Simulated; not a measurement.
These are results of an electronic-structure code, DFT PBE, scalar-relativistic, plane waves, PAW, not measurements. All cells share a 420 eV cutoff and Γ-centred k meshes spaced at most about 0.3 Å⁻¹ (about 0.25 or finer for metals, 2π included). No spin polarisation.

Each guess is relaxed in cell and atoms at zero pressure, on a coarse mesh first where it starts far from rest and then on a converged one. The steps can't lower the symmetry of the start, but it can rise. Energies are static (0 K, no zero-point motion).

Two unrelaxed guesses for SnO2:

A.

```xyz
6
Lattice="4.2840 0.0000 0.0000 0.0000 4.2840 0.0000 0.0000 0.0000 8.5680" Properties=species:S:1:pos:R:3 pbc="T T T"
Sn    0.0000    0.0000    0.0000
Sn    0.0000    0.0000    4.2840
O     2.1420    0.0000    0.0000
O     0.0000    2.1420    4.2840
O     0.0000    0.0000    2.1420
O     0.0000    0.0000    6.4260
```

B.

```xyz
6
Lattice="0.0000 3.5744 3.5744 3.5744 0.0000 3.5744 3.5744 3.5744 0.0000" Properties=species:S:1:pos:R:3 pbc="T T T"
Sn    5.3616    5.3616    5.3616
Sn    1.7872    1.7872    1.7872
O     2.8938    2.8938    2.8938
O     4.2550    4.2550    2.8938
O     4.2550    2.8938    4.2550
O     2.8938    4.2550    4.2550
```

Problem. Which guess leads to the lower structure, and by how much?

Solution. A ends lower, by 0.85 eV/atom. A: P4_2/mmc at 26.2 Å³/atom → P4_2/mmc at 20.4 Å³/atom; B: F-43m at 15.2 Å³/atom → F-43m at 20.4 Å³/atom. Counting O atoms around Sn (those within 1.25 times the shortest such distance or 1.15 times the sum of covalent radii, 1.27 where that leaves under three; the shortest distance is added where it exceeds 1.18 times the sum of covalent radii; a slash parts the counts of unlike sites), the end of A has Sn 4 and the end of B has Sn 4/12 from 3.2 Å. End of A. Conventional cell: a = 3.952 Å, c = 7.833 Å. Around Sn lie 4 O at 1.96–1.98 Å; O on a site of symmetry mmm has 2 Sn at 1.98 Å; O on a site of symmetry -4m2 is surrounded by 2 Sn at 1.96 Å. End of B. Conventional cell: a = 7.877 Å. Around Sn on its first site lie 12 O at 3.23 Å (long against the sum of covalent radii); Sn on its second site is surrounded by 4 O at 1.94 Å; O is surrounded by 1 Sn at 1.94 Å, 3 O at 2.39 Å, 3 O at 3.18 Å and 3 Sn at 3.23 Å.

Ends held by symmetry can be saddle points. Neither end is the lowest form computed: that has the rutile type, space group P4_2/mnm (No. 136), is reached from a cell as deposited in COD and lies 0.90 eV/atom below the better end. Weakly bound directions are ill-defined at this level, which has no dispersion term (F-43m), and this can change margins and order among such cells. Some structure types and database cells were kept out of the candidates from the start, so a known form may be missing.
